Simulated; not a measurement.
Formation energy of FeSb2

Method: r²SCAN, scalar-relativistic; collinear spin; PAW, 500 eV, 6×6×8 k-mesh, Gaussian smearing of 0.05 eV. The datasets are the program's generated set soft_2.

The chain of runs began from a cell as deposited in COD, expanded in volume. The relaxation kept the space group but changed the cell's proportions, one axis by 5 % at equal volume, so the results may not describe the measured structure. The database's entry of this formula in the relaxed cell's space group, Pnnm, has axes of 3.194 × 5.823 × 6.523 Å and 20.22 Å³/atom (2000), the relaxed one 3.386 × 5.681 × 6.498 Å and 20.83.

The structure is orthorhombic, space group Pnnm (No. 58). Conventional cell: a = 5.681 Å, b = 6.498 Å, c = 3.386 Å, α = 90.00°, β = 90.00°, γ = 90.00°. Around Fe (site symmetry 2/m) lie 6 Sb at 2.58 Å. Sb (site symmetry m) has 3 Fe at 2.58 Å and 1 Sb at 2.93 Å as nearest neighbours. (Neighbours are counted to 15 % beyond the shortest distance.)

The elements were computed in their standard states with the same datasets, cutoff and functional. The compound's run is ferromagnetic, with site spin moments Fe 1.51; Sb -0.06 μB. Absolute energies hang on the potentials; compare differences alone.

Energy of the relaxed cell (6 atoms, smearing extrapolated to zero): -34967.804 eV. Elements, in eV/atom: Fe -4485.894, Sb -6499.126.

Problem. What is the formation energy?

Solution. [-34967.804 − (2 × -4485.894 + 4 × -6499.126)] / 6 = 0.08 eV/atom, or 8 kJ per mole of atoms.

The value is for 0 K, without zero-point energy. A positive value means that this structure is unstable even against the elements at this level.

Spin–orbit coupling, which matters for such heavy elements, is left out. The run wasn't fully tested for a lower electronic state. Site moments are of spin, integrated over atomic spheres. The moments were started parallel, and the real magnetic order may be another.

Timing: a run of the calculation behind this (6 atoms in its input, 3 SCF iterations) needed 2.4 min of wall time on 4 threads of Arm Neoverse V2, with a peak memory of 2 GiB. Launch command: `dft run input.yaml --threads 4 --pin off --max-ram 7168MiB --backend cpu --events-out ev --progress --plain --runs-dir out`. The host was shared with other jobs. The program was a development build.
